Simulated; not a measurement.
YbN, one cell by several methods

```xyz
2
Lattice="0.0000 2.3926 2.3926 2.3926 0.0000 2.3926 2.3926 2.3926 0.0000" Properties=species:S:1:pos:R:3 pbc="T T T"
Yb    0.0000    0.0000    0.0000
N     2.3926    2.3926    2.3926
```

Atom numbers follow the list: Yb1, N2.

The cell is COD entry 9008771, as deposited and not checked against the literature; nothing was relaxed.

Where the f shell is localised, expect the real compound to differ from this run without U.

No spin–orbit coupling, which matters for the heavy atoms here.

All numbers are computed: DFT, PBEsol, PAW with the program's default frozen-core files, scalar-relativistic; DFT, PBEsol, all-electron LAPW, scalar-relativistic.

For PAW: a Γ-centred 12×12×12 k mesh, Fermi–Dirac smearing of 0.05 eV, cutoff 420 eV, no spin polarisation; the PAW files were made with PBE, and the program remakes their frozen cores for this functional. LAPW targets a basis error of 0.25 meV/atom. The runs share mesh, smearing and spin set-up. Plane-wave (PAW) pressures include the program's estimate of the Pulay term.

Stress and pressure are positive in compression.

Levels count from the Fermi level.

| quantity | PAW | LAPW |
| --- | --- | --- |
| pressure (GPa) | -5.29 | -5.28 |
| highest filled level at L (eV) | -0.370 | -0.372 |
| lowest empty level at L (eV) | 6.600 | 6.604 |
| highest filled level at U (eV) | -0.099 | -0.099 |
| lowest empty level at U (eV) | 3.242 | 3.241 |
| highest filled level at W (eV) | -0.235 | -0.236 |
| lowest empty level at W (eV) | 4.947 | 4.947 |

PAW's pressure differs from the LAPW value by about 0.01 GPa or less.

Timing: of two timed runs behind this (inputs of 2 atoms), the shorter needed 4.6 s of wall time and the longer 39 s, on one thread (processor not recorded). The program was a development build.
